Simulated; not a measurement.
**Calculated gradients around a point defect for C with nitrogen replacing C**

Defect: nitrogen replacing C, cell charge +1, 54 atoms; a supercell of C (diamond type, Fd-3m) built from an entry of the Crystallography Open Database (COD), with all atoms left at the host's positions.

Space group F-43m (No. 216); a = 10.7002 Å.

```
site  Wyckoff  site symmetry       x       y       z
   N       4a           -43m  0.0000  0.0000  0.0000
  C2      48h            ..m  0.1667  0.0000  0.1667
  C5      16e            .3m  0.3333  0.8333  0.1667
  C9      16e            .3m  0.6667  0.6667  0.3333
 C15      24f           2.mm  0.5000  0.6667  0.5000
 C28      16e            .3m  0.0833  0.9167  0.0833
 C29      24g           2.mm  0.2500  0.9167  0.2500
 C33      48h            ..m  0.5833  0.7500  0.4167
 C41      16e            .3m  0.4167  0.5833  0.4167
 C54       4c           -43m  0.7500  0.2500  0.7500
```

One atom of each set is listed; the run and its k-mesh use a cell of 54 atoms with edges of 7.57, 7.57, 7.57 Å.

The numbers come from a DFT calculation (PBE, plane waves and PAW, scalar-relativistic, 420 eV cutoff, Γ-centred 3×3×3 k-points, Fermi–Dirac smearing 0.01 eV, cell charge +1).

C_Q = eQV_zz/h, which is 24.18 MHz for Q = 1 b and V_zz = 10²¹ V/m²; η = (V_xx − V_yy)/V_zz.

Moments used: Q(14N) = 20.44 mb. A dash for C_Q marks nuclei without such a moment.

Problem. What gradients do the nuclei at and around the defect feel?

Solution. The run is not spin-polarised.

```
site  atoms alike  distance (Å)  V_zz (10²¹ V/m²)     η  C_Q (MHz)
   N            1          0.00              0.00     –          0
 C28            4          1.54              3.83  0.00          –
  C2           12          2.52              0.59  0.21          –
 C33           12          2.96             -0.19  0.61          –
 C15            6          3.57            -0.081  0.76          –
 C29            6          3.89              0.33  0.80          –
 C54            1          4.63              0.00     –          –
```

The nearest sites are listed, then the nearest (where missing) and the farthest of each element: 7 of 10 sites, with |V_zz| up to 0.13 on the others.

In the pure host every site is cubic and has no gradient, so all of these come from the defect and its images.

The impurity has 4 C at 1.54 Å.

The defect repeats with the cell of 54 atoms, so it feels its images. C29 and C54 lie about as near to a second image as to the first, so V_zz and η there (zeros too) aren't those beside a lone defect. A uniform background compensates the cell's charge. The neighbours have not yet relaxed around the defect (largest force 0.82 eV/Å), and relaxing can change the values around it severalfold.

Time and hardware: the run behind this (54 atoms in its input) took 39 s of wall time on one thread of Arm Neoverse V1. The command was `dft run input.yaml --threads 1 --pin off --max-ram 3072MiB --backend cpu --events-out ev --progress --plain --runs-dir out`. The machine was shared with other jobs. The program was a development build.
